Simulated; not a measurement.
# Sb: changes ranked by their effect on the pressure

```yaml
crystal:
  lattice:
    - [-1.50500, 1.50500, 2.48000]
    - [1.50500, -1.50500, 2.48000]
    - [1.50500, 1.50500, -2.48000]
  atoms:
    - { symbol: Sb, position: [0.00000, 0.00000, 0.00000] }
```

Conventional cell: a = 3.010 Å, b = 3.010 Å, c = 4.960 Å, α = 90.00°, β = 90.00°, γ = 90.00°. Around Sb (atom 1) lie 12 Sb at 3.01 to 3.27 Å.

The cell comes from COD entry 9013010, which wasn't checked; take it as a given geometry.

The calculation used an electronic-structure code, DFT, PBE, all-electron LAPW, scalar-relativistic.

Numerical set-up: a Γ-centred 19×19×19 k mesh, Fermi–Dirac smearing of 0.05 eV, basis error target 0.25 meV/atom, no spin polarisation.

Spin–orbit coupling is off unless a change turns it on.

In this reference run the pressure is 19.2 GPa (positive in compression). Each change below is made alone, on the same k mesh, with fractional coordinates held unless an atom is moved; x, y and z are the Cartesian axes.

(1) One change shifts the pressure by -5.8 GPa. Which?
A. functional r2scan
B. volume scaled by 1.01
C. functional pbesol
D. spin-orbit coupling on
E. volume scaled by 1.02
F. functional lda

Results:

(1) F. The others give: spin-orbit coupling on, +0.2 GPa; functional r2scan, -0.7 GPa; functional pbesol, -4.1 GPa; volume scaled by 1.01, -1.3 GPa; volume scaled by 1.02, -2.6 GPa.

Run times: 7 timed runs behind this took 26 s to 9 min of wall time each (median 54 s), on one thread of various AMD EPYC, Arm Neoverse and Intel Xeon processors. Launch command of the longest: `dft run input.yaml --threads 1 --pin off --max-ram 2048MiB --backend cpu --events-out ev --progress --plain --runs-dir out`. The hosts were shared, and the program was a development build.
